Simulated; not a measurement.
## B4C: ¹¹B NMR of the central transition

Cell: a computed structure from the Materials Project (it need not be an observed phase) whose atoms were relaxed with PBE, the cell held.

Space group R-3m:H (No. 166); a = 5.6335, c = 12.0774 Å, γ = 120.00°.

| site | Wyckoff | site symmetry | x | y | z |
| --- | --- | --- | --- | --- | --- |
| B1 | 18h | .m | 0.6682 | 0.8341 | 0.6405 |
| B7 | 18h | .m | 0.7842 | 0.8921 | 0.8861 |
| C13 | 6c | 3m | 0.0000 | 0.0000 | 0.6103 |
| C15 | 3b | -3m | 0.0000 | 0.0000 | 0.5000 |

One atom of each set is listed; the run and its k-mesh use a cell of 15 atoms with edges of 5.18, 5.18, 5.18 Å.

Computed with an electronic-structure code: DFT, PBE, plane waves and PAW (field gradients read without the response of the frozen cores, which leaves them typically 4 to 6 % off), scalar-relativistic, 420 eV cutoff, Γ-centred 7×7×7 k-points, Fermi–Dirac smearing 0.05 eV.

¹¹B has I = 3/2 and Q = 40.59 mb (Pyykkö 2018); at 7.05 T its Larmor frequency is ν₀ = 96.3 MHz. Only the quadrupole interaction is simulated: positions count from each site's isotropic chemical shift, and J coupling is left out, as are shift anisotropy and dipolar coupling, which fast spinning averages.

Task: Give C_Q, η, the quadrupolar product P_Q = |C_Q|(1 + η²/3)^½, the second-order isotropic shift and the breadth of the pattern (fast magic-angle spinning) for each B site.

Result: 

```csv
site,first shell,C_Q (MHz),η,P_Q (MHz),δ_QIS (ppm),breadth (kHz)
B1,"1 C at 1.66 Å, 5 B at 1.75–1.79 Å",0.579,0.04,0.580,-0.905,0.189
B7,6 B at 1.71–1.82 Å,-1.29,0.08,1.30,-4.52,0.957
```

δ_QIS = −(ν_Q²/30ν₀²)[I(I+1) − 3/4](1 + η²/3) × 10⁶ ppm with ν_Q = 3|C_Q|/[2I(2I−1)]; it falls as 1/B₀² in ppm, and the breadth as 1/B₀ in kHz.

Run time: the run behind this (15 atoms in its input) took 26 s (wall time) on one thread of Intel Xeon Platinum 8488C (Sapphire Rapids), with a peak memory of 0.52 GiB. Launch command: `dft run input.yaml --threads 1 --pin off --max-ram 3072MiB --backend cpu --events-out ev --progress --plain --runs-dir out`. The host was shared with other jobs. The program was a development build.
